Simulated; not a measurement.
# P2W (Cmc2_1): band structure with PBEsol

Aim: the band structure of P2W with PBEsol.

Program: an electronic-structure code. These are calculated values, not measurements. Logs are shortened: lines on timing, memory, paths and dates and some standing lists are left out, and cuts for length are marked.

**1. Starting point**

It takes space group Cmc2_1 (No. 36, orthorhombic). The conventional cell has a = 3.165 Å, b = 11.160 Å, c = 4.973 Å, α = 90.00°, β = 90.00°, γ = 90.00°. W (site symmetry m) is surrounded by 7 P at 2.48 to 2.49 Å. P (site symmetry m) is surrounded by 1 P at 2.15 Å. P (site symmetry m) has 1 P at 2.15 Å as nearest neighbours.

**2. Band structure, PBEsol**

Input file input.yaml:

```yaml
crystal:
  lattice:
    - [1.58245, -5.57995, 0.0]
    - [1.58245, 5.57995, 0.0]
    - [0.0, 0.0, 4.9732]
  atoms:
    - { symbol: W, position: [0.09314, 0.90686, 0.5] }
    - { symbol: W, position: [0.90686, 0.09314, 0.0] }
    - { symbol: P, position: [0.298, 0.702, 0.3003] }
    - { symbol: P, position: [0.702, 0.298, 0.8003] }
    - { symbol: P, position: [0.4299, 0.5701, 0.6167] }
    - { symbol: P, position: [0.5701, 0.4299, 0.1167] }
hamiltonian:
  xc: pbesol
  pseudopotentials: { kind: paw }
kpoints:
  mp_grid: { grid: [9, 9, 6] }
  band_path:
    path:
      - [[0.0, 0.0, 0.0], [0.2701066347, 0.2701066347, 0.0], [0.0, 0.5, 0.0], [0.0, 0.5, 0.5], [0.2701066347, 0.2701066347, 0.5], [0.0, 0.0, 0.5], [0.0, 0.0, 0.0], [-0.5, 0.5, 0.0], [-0.2701066347, 0.7298933653, 0.0], [-0.2701066347, 0.7298933653, 0.5], [-0.5, 0.5, 0.5], [-0.5, 0.5, 0.0]]
      - [[0.0, 0.0, 0.5], [-0.5, 0.5, 0.5]]
    npoints: 14
scf:
  occupations: { method: fermi_dirac, width: 0.05 }
  n_extra_bands: 15
output:
  forces: true
  stress: true
  eigenvalues: true
  fatbands: true
  write_density: true
  write_potential: true
  elf: true
  volumetric_format: npy
```

Potentials or basis: built-in PAW.

Started as:

```console
$ dft run input.yaml --threads 2 --pin off --max-ram 5632MiB --backend cpu --events-out ev --progress --plain --runs-dir out
```

The program printed:

```text
Warning: RAYON_NUM_THREADS=2 ignored (pool sized by the plan → 2); use --threads N
scf.n_extra_bands = 15 over 24 filled bands (N_el = 48.0): the run solves 39 bands
Engine: dft, aarch64-unknown-linux-gnu
Pseudopotentials: kind: paw
Pseudopotential: W, paw, valence charge 14, recommended cutoff 420 eV (normal), W.paw
Pseudopotential: P, paw, valence charge 5, recommended cutoff 420 eV (normal), P.paw
Functional definition: PBEsol
  exchange = pbesol_x
  correlation = pbesol_c
Crystal: 6 atoms, lattice volume = 87.827 Å³
Basis set: ecut = 420 eV, 1735 PW (Γ), exchange–correlation on 80×80×72 points (8 copies of the dense FFT grid, shifted against one another)
Bands: 39, of which v1, the nominal top of the filled ones, is band 24 counted from 1 (23 counted from 0)
Symmetry: 4 space group operations
Space group: Cmc21 (ITA 36), of the structure as read, at distance tolerance 4.4e-5 Å
k-points: 100 of 486 (time reversal used)
Non-local potential: W, projectors of the file, l = 0: 3, l = 1: 2, l = 2: 2, l = 3: 1
Non-local potential: P, projectors of the file, l = 0: 2, l = 1: 2, l = 2: 2
PAW form: soft (Blöchl's): semilocal exchange-correlation on the pseudo side does not see the compensation charge
PAW frozen core: W, regenerated for the run's functional, and the local potential with it (the file was generated under x = pbe(κ = 0.804, μ = 0.2195149727645171), c = pbe(β = 0.06672455060314922))
PAW frozen core: P, regenerated for the run's functional, and the local potential with it (the file was generated under x = pbe(κ = 0.804, μ = 0.2195149727645171), c = pbe(β = 0.06672455060314922))
PAW one-centre angular grid: W, 590 points (default); XC on 64 Gauss nodes
PAW one-centre angular grid: P, 110 points (default); XC on 64 Gauss nodes
Initial density: superposition of atomic densities (neutral atoms: chi_scale 0, normalization atom), corrected by the library's trained network
Initial wavefunctions: pseudopotential atomic-orbital guess
Functional: x = pbesol(κ = 0.804, μ = 0.12345679012345678), c = pbesol(β = 0.046)
SCF iter   1: F=—  HF=-23476.230134 eV  |F-HF|=—  |Δ(HF+E_count)|=         —  Δρ=8.49e-3  dr2=7.80e-2  ethr=1.77e-3  ⟨swp⟩=6.0  Hψ=19061  notcnv=0  defer=234
preconditioner: auto → Kerker (q_TF=auto, 2.467 Å⁻¹)  [metal: Δε(μ)=0.026 eV  Ē_g=10.446 eV  σ=0.050 eV  W_gap=0.13  n_scr=22 (ndim 8)  ℏωp=22.4 eV  f_vac=0.000  D(μ)=1.01/eV (n_scr^D=4)]
SCF iter   2: F=—  HF=-23476.221260 eV  |F-HF|=—  |Δ(HF+E_count)|=   8.87e-3  Δρ=4.91e-3  dr2=2.79e-2  ethr=1.62e-4  ⟨swp⟩=1.0  Hψ=4701  notcnv=0  defer=428
SCF iter   3: F=—  HF=-23476.216117 eV  |F-HF|=—  |Δ(HF+E_count)|=   5.14e-3  Δρ=5.26e-4  dr2=2.74e-4  ethr=5.82e-5  ⟨swp⟩=2.3  Hψ=4416  notcnv=0  defer=428
SCF iter   4: F=—  HF=-23476.216060 eV  |F-HF|=—  |Δ(HF+E_count)|=   5.74e-5  Δρ=1.25e-4  dr2=8.65e-6  ethr=5.70e-7  ⟨swp⟩=2.1  Hψ=4729  notcnv=0  defer=428
SCF iter   5: F=—  HF=-23476.216061 eV  |F-HF|=—  |Δ(HF+E_count)|=   1.04e-6  Δρ=2.44e-5  dr2=5.62e-7  ethr=1.80e-8  ⟨swp⟩=2.2  Hψ=4821  notcnv=0  defer=428
SCF iter   6: F=-23476.216061 eV  HF=-23476.216061 eV  |F-HF|=9.53e-9  |Δ(HF+E_count)|=   1.33e-8  Δρ=4.85e-6  dr2=2.92e-8  ethr=2.08e-10  ⟨swp⟩=14.9  Hψ=28390  notcnv=0
SCF 1 converged in 6 iterations: F = -23476.216061 eV  dr2 = 2.92e-8
NSCF: frozen V_eff on 170 k-points
SCF converged after 6 iterations
Free energy (F): -23476.216061 eV
Harris-Foulkes:  -23476.216061 eV  (|F-HF|=9.53e-9)
Internal energy: -23476.207560 eV  (E = F + TS)
E sigma→0 (E₀):  -23476.211810 eV
Entropy (-TS):   -0.008501 eV (-1.417 meV/atom)
Fermi energy:    15.389903 eV
--- Per-component energies (eV) ---
  E_band       = -201.494352
  E_kinetic    = 1197.592399
  E_local      = -2111.934981  (includes V_loc(G=0)·N_el)
  E_nonlocal   = 140.988790
  E_hartree    = 793.701624
  E_xc         = -781.511946
  E_vxc        = -729.377861  (∫ρ·V_xc dr)
  E_paw        = -19089.361161  (= ΣΔE_a)
  E_vpaw       = -286.168723  (= ΣTr[D̂ρ^β])
  E_aug_tail   = -0.000104  (compensation charges beyond the density's cutoff)
  E_ewald      = -3626.310149
  E_core_change = 0.627969  (= ΣΔE_core)
  E_smearing   = -0.008501  (= −TS)
  E_closure    = 0.000000  (closes the sum)
  Σ components = -23476.216061   (vs F -23476.216061, Δ=0.00e0)
--- Forces (eV/Å), atoms counted from 1 ---
  atom   1  W     -0.00000000    -0.02187847    -0.01401118
  atom   2  W      0.00000000     0.02187847    -0.01401118
  atom   3  P      0.00000000     0.14542506    -0.12617937
  atom   4  P     -0.00000000    -0.14542506    -0.12617937
  atom   5  P      0.00000000    -0.11325675     0.14019791
  atom   6  P      0.00000000     0.11325675     0.14019791
  max |Σ_I F_I| component: 1.47e-5 eV/Å
--- Stress (GPa, compression-positive) ---
       -2.398385       0.000000      -0.000000
        0.000000      -1.797320       0.000000
       -0.000000       0.000000      -2.101927
  P = ⅓ Tr σ = -2.0992 GPa (-20.992 kbar)
--- Band table (eV; the first three rows and the last of 100) ---
  k-point 0: bands = ["-58.6091", "-58.6026", "-22.9626", "-22.9445", "-22.9424", "-22.8916", "-22.8310", "-22.8155", "0.0620", "2.8280", "5.0146", "5.7303", "7.8854", "8.8194", "9.9099", "10.5384", "11.2610", "12.7510", "12.8111", "12.8469", "13.2268", "13.8200", "14.1589", "14.4585", "15.6422", "16.6887", "16.7013", "17.3558", "18.1982", "19.4702", "19.8785", "20.6599", "20.8732", "21.2267", "21.4557", "22.7714", "22.9943", "24.1848", "24.3813"]
  k-point 1: bands = ["-58.6086", "-58.6030", "-22.9614", "-22.9457", "-22.9410", "-22.8981", "-22.8272", "-22.8148", "0.2305", "2.7298", "5.0501", "5.2274", "8.2153", "8.9611", "9.0076", "11.2921", "11.6116", "12.3755", "12.5857", "12.9297", "13.7804", "13.8656", "14.1139", "14.7849", "15.7861", "16.7030", "16.8113", "17.6399", "18.0436", "19.2231", "19.9456", "20.2070", "20.3951", "21.0515", "21.2821", "22.3502", "22.8072", "23.6705", "24.9251"]
  k-point 2: bands = ["-58.6074", "-58.6042", "-22.9580", "-22.9490", "-22.9360", "-22.9122", "-22.8203", "-22.8141", "0.7171", "2.2481", "4.8670", "5.0928", "7.8041", "7.9908", "10.3379", "11.7321", "12.0628", "12.1418", "12.2035", "12.9746", "14.0210", "14.1494", "14.5705", "15.2275", "16.0860", "16.5623", "17.0853", "17.6861", "18.2941", "19.1921", "19.6528", "19.9388", "19.9751", "20.6052", "20.6301", "21.3232", "22.3706", "22.9324", "24.5825"]
  k-point 99: bands = ["-58.6058", "-58.6058", "-22.9535", "-22.9535", "-22.9304", "-22.9304", "-22.8115", "-22.8115", "2.0001", "2.0001", "3.5392", "3.5392", "9.5579", "9.5579", "10.9532", "10.9532", "12.2351", "12.2351", "12.3132", "12.3132", "13.6125", "13.6125", "14.2591", "14.2591", "16.3832", "16.3832", "18.1108", "18.1108", "18.4198", "18.4198", "19.7804", "19.7804", "20.3037", "20.3037", "21.5302", "21.5302", "22.8467", "22.8467", "24.9370"]
```

It took 54 s on 2 threads of Arm Neoverse V1, shared host; peak memory 0.66 GiB.

What came out:

| Item | Value |
| --- | --- |
| Free energy | -23476.2161 eV |
| Pressure | -2.1 GPa |
| Largest force | 0.193 eV/Å |
| Band gap on the k mesh | none (metal or under the smearing width) |

Forces on the atoms (eV/Å):
```
W    0.000 -0.022 -0.014
W    0.000  0.022 -0.014
P    0.000  0.145 -0.126
P    0.000 -0.145 -0.126
P    0.000 -0.113  0.140
P    0.000  0.113  0.140
```

Stress tensor (GPa, compression positive):
```
-2.40  0.00  0.00
 0.00 -1.80  0.00
 0.00  0.00 -2.10
```

Levels at the corners of the path, in eV from the Fermi level:
```csv
point,band 21,band 22,band 23,band 24,band 25,band 26,band 27,band 28
Γ,-2.16,-1.57,-1.23,-0.93,0.25,1.30,1.31,1.97
X,-3.19,-2.37,-1.97,0.09,1.39,1.98,2.65,2.71
S,-2.98,-2.77,-1.68,0.20,1.07,2.27,2.73,2.80
R,-3.34,-3.34,-1.06,-1.06,1.27,1.27,2.63,2.63
A,-3.22,-3.22,-1.25,-1.25,1.81,1.81,2.60,2.60
Z,-1.18,-1.18,-0.21,-0.21,0.95,0.95,1.95,1.95
Γ,-2.16,-1.57,-1.23,-0.93,0.25,1.30,1.31,1.97
Y,-1.73,-1.46,-1.21,-0.78,-0.15,0.49,1.01,2.20
X1,-3.19,-2.37,-1.97,0.09,1.39,1.98,2.65,2.71
A1,-3.22,-3.22,-1.25,-1.25,1.81,1.81,2.60,2.60
T,-1.78,-1.78,-1.16,-1.16,0.99,0.99,2.74,2.74
Y,-1.73,-1.46,-1.21,-0.78,-0.15,0.49,1.01,2.20
Z,-1.18,-1.18,-0.21,-0.21,0.95,0.95,1.95,1.95
T,-1.78,-1.78,-1.16,-1.16,0.99,0.99,2.74,2.74
```

Caveat: spin-orbit coupling is left out, which moves the levels of the heavy elements; the PAW data sets come from PBE, with cores solved anew for the run's functional, which leaves a small shift of forces and pressure.
